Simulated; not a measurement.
# Hf2Au: strong compression

An exercise on one series of results from a longer session: the logs are not shown, and one member is left open.

Method: DFT PBE, with the methods named in each step.

5 further runs of the same task are left out: 5 that didn't finish. Runs told in other sessions of the task aren't counted.

### The starting structure

Symmetry: I4/mmm, No. 139, tetragonal system. Conventional cell: a = 3.231 Å, b = 3.231 Å, c = 11.606 Å, α = 90.00°, β = 90.00°, γ = 90.00°. Hf (site symmetry 4mm) is surrounded by 4 Au at 2.94 Å and 8 Hf at 3.10 to 3.23 Å. Au (site symmetry 4/mmm) has 8 Hf at 2.94 Å and 4 Au at 3.23 Å in its first shell of neighbours.

Coordinates:

```
Hf Au
1.0
    -1.61545    1.61545    5.80285
     1.61545   -1.61545    5.80285
     1.61545    1.61545   -5.80285
Hf Au
2 1
Direct
  0.34000 0.34000 0.00000
  0.66000 0.66000 0.00000
  0.00000 0.00000 0.00000
```

Whether this phase is the stable one at these pressures isn't tested.

Atoms are numbered in the order of the input: Hf1, Hf2, Au3.

The first run:

Input file input.yaml:

```yaml
crystal:
  lattice:
    - [-1.61545, 1.61545, 5.80285]
    - [1.61545, -1.61545, 5.80285]
    - [1.61545, 1.61545, -5.80285]
  atoms:
    - { symbol: Hf, position: [0.34, 0.34, 0.0] }
    - { symbol: Hf, position: [0.66, 0.66, 0.0] }
    - { symbol: Au, position: [0.0, 0.0, 0.0] }
kpoints:
  mp_grid: { grid: [16, 16, 16] }
  band_path:
    path:
      - [0.0, 0.0, 0.0]
      - [0.0, 0.0, 0.5]
      - [0.25, 0.25, 0.25]
      - [0.0, 0.5, 0.0]
      - [0.0, 0.0, 0.0]
      - [0.5, 0.5, -0.5]
      - [0.2693751182, 0.7306248818, -0.2693751182]
      - [-0.2693751182, 0.2693751182, 0.2693751182]
      - [0.0, 0.0, 0.0]
    npoints: 14
scf:
  occupations: { method: fermi_dirac, width: 0.05 }
hamiltonian:
  xc: pbe
  pseudopotentials: { kind: all_electron, lapw: { basis_error: 0.001 } }
output:
  forces: true
  stress: true
  eigenvalues: true
  populations: true
```

Command:

```bash
$ dft run input.yaml --threads 1 --pin off --max-ram 3072MiB --backend cpu --events-out ev --progress --plain --runs-dir out
```

Among the steps run: The reference volume, LAPW; Volume scaled by 1, PAW; Volume scaled by 0.85, LAPW; Volume scaled by 0.85, PAW; Volume scaled by 0.7, PAW; Volume scaled by 0.4, PAW.

One of the session's tables, all rows but one given; the rest of the session is left out.

| method | volume over the first | volume (Å³/atom) | pressure (GPa) | largest force (eV/Å) |
| --- | --- | --- | --- | --- |
| LAPW | 1 | 20.191 | 3.21 | 0.483 |
| LAPW | 0.85 | 17.163 | 36.65 | 0.848 |
| PAW | 1 | 20.191 | 3.20 | 0.485 |
| PAW | 0.85 | 17.163 | 36.63 | 0.852 |
| PAW | 0.7 | ? | ? | ? |
| PAW | 0.4 | 8.077 | 844.26 | 12.276 |

**Question.** Estimate the row for PAW, 0.7.

**Answer.** volume (Å³/atom): 14.134; pressure (GPa): 110.72; largest force (eV/Å): 1.764. In the column «volume (Å³/atom)» it lies between PAW, 0.4 (8.077) and LAPW, 0.85 (17.163).

Caveats from the session: At pressures up to 844 GPa the PAW spheres may overlap and frozen cores may not hold, so those PAW values are rough without an all-electron check. Warnings in the runs' records: cushion ram shed, subspace factor ram capped.

Timing: 6 timed runs behind this (inputs of 3 atoms) took 34 s to 9.8 min of wall time each (median 41 s), on one thread of Intel Xeon Platinum 8488C (Sapphire Rapids). The hosts were shared with other jobs. The program was a development build.
